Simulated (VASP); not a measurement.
# TePb (Fm-3m) in VASP: a series of runs, part 2 of 2

VASP 6.6.1.

### Step 6. Against experiment

Step 2. A measured gap of TePb is 0.19 eV (direct; 4.2 K; a printed reference work, monograph); the calculated 1.09 eV misses it by +0.90 eV. Spin-orbit coupling on Pb, Te is left out. The value is that of r2SCAN on a finite k mesh, which can miss the band edges, without temperature or zero-point motion.

Step 3. A measured gap of TePb is 0.19 eV (direct; 4.2 K; a printed reference work, monograph); the calculated 0.80 eV misses it by +0.61 eV. Spin-orbit coupling on Pb, Te is left out. The value is that of PBE on a finite k mesh, which can miss the band edges, without temperature or zero-point motion.

Step 4. A measured gap of TePb is 0.19 eV (direct; 4.2 K; a printed reference work, monograph); the calculated 1.17 eV misses it by +0.98 eV. Spin-orbit coupling on Pb, Te is left out. The value is that of HSE06 on a finite k mesh, which can miss the band edges, without temperature or zero-point motion.

Wall time of the runs with 2 atoms in the input: PBE single point, 25 s on one MPI rank of Intel Xeon (Emerald Rapids); r2SCAN single point, 55 s on one MPI rank of Intel Xeon 8481C; HSE06 single point, 8 min on one MPI rank of Intel Xeon 8481C. Each time covers all that its run computed. The hosts were shared with other jobs.
